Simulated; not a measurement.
# Ru: strain energy, fitted

Ru, P6_3/mmc, a = 2.689 Å, c = 4.252 Å. The program: PBEsol, PAW, 420 eV, Γ-centred 24×24×12 mesh on 2 atoms, Gaussian smearing 0.10 eV; no spin polarisation. Series: strain along c alone, the other axes held, atoms fixed by symmetry; x is the strain in per cent. y is the free energy over the unstrained cell, V0 = 13.318 Å³/atom.

```
x (%) y (meV/atom)
 -3.0         26.58
 -2.0             ?
 -1.0          2.44
  0.0          0.00
  1.0          3.36
  2.0         12.05
  3.0         25.64
```

**Question.** Fit y = c2 x² + c3 x³ to the other rows, turn c2 into a modulus, and predict the missing energy.

**Answer.** Least squares on the rows shown. y = 2.9135 x² − 0.013971 x³. In eV per unit strain² c2 is 29.13; this is C33 with relaxed ions (E = ½ C33 V0 ε²): 2 × 29.13 × 160.2 / (13.318) = 701 GPa. The unstrained cell keeps some stress along the strain, worth a slope of 0.53 meV/atom per %, which the form leaves out. With a term in x⁴ added, the coefficient of x² becomes 3.095, 6 % more, which shows how far this figure hangs on the form. At x = -2.0 the fit asked for gives 11.77 meV/atom. The run gave 11.14 meV/atom, so the fit is 0.63 meV/atom too high, within twice the rms miss on the fitted rows (0.39 meV/atom).

Cost: 7 runs of about 1.2 core-minutes in all, on Arm Neoverse V1 (shared hosts).